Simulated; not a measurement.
Here is a calculation.

File input.yaml:

```yaml
crystal:
  lattice:
    - [1.9998985427, 1.154641962, 3.1223286876]
    - [-1.9998985427, 1.154641962, 3.1223286876]
    - [0.0, -2.309283924, 3.1223286876]
  atoms:
    - { symbol: Bi, position: [0.007272, 0.007272, 0.007272] }
    - { symbol: O, position: [0.267728, 0.267728, 0.267728] }
hamiltonian:
  xc: rpbe
  pseudopotentials: { kind: paw }
kpoints:
  mp_grid: { grid: [8, 8, 8] }
scf:
  occupations: { method: fermi_dirac, width: 0.05 }
output:
  forces: true
  stress: true
  eigenvalues: true
relax:
  f_tol: 0.01
  max_steps: 40
  cell: { stress_tol: 0.05 }
```

Potentials or basis: built-in PAW.

Command:

```sh
$ dft run input.yaml --threads 2 --pin off --max-ram 5632MiB --backend cpu --events-out ev --progress --plain --runs-dir out
```

Estimate the relaxed cell.

a = 3.950 Å, b = 3.950 Å, c = 3.950 Å, α = 61.20°, β = 61.20°, γ = 61.20°.

Estimate the space group after relaxing (to 0.05 Å).

R3m (No. 160).

The path:
| step | energy change (eV) | largest force (eV/Å) | volume (Å³) |
| --- | --- | --- | --- |
| 1 | 0.0000 | 0.0003 | 43.26 |
| 2 | -0.0018 | 0.0196 | 45.65 |
| 3 | -0.0084 | 0.0112 | 44.71 |
| 4 | -0.0085 | 0.0049 | 44.69 |
| 5 | -0.0086 | 0.0002 | 44.68 |
| 6 | -0.0113 | 0.0002 | 44.68 |
| 7 | -0.0112 | 0.0027 | 44.76 |
| 8 | -0.0112 | 0.0010 | 44.77 |
| 9 | -0.0114 | 0.0010 | 44.77 |

Caveat: the plane-wave basis is chosen anew once the cell has moved, so the energies of steps on either side of that aren't comparable; spin-orbit coupling is left out, which moves the levels of the heavy elements; an odd number of electrons without spin polarisation forces a metal; a magnetic or distorted state may lie lower; the PAW data sets come from PBE, with cores solved anew for the run's functional, which leaves a small shift of forces and pressure.

Timing: the RPBE cell relaxation behind this (2 atoms in its input) took 19 s (wall time) on 2 threads of Arm Neoverse V2, with a peak memory of 0.36 GiB. The host was shared with other jobs. The program was a development build.
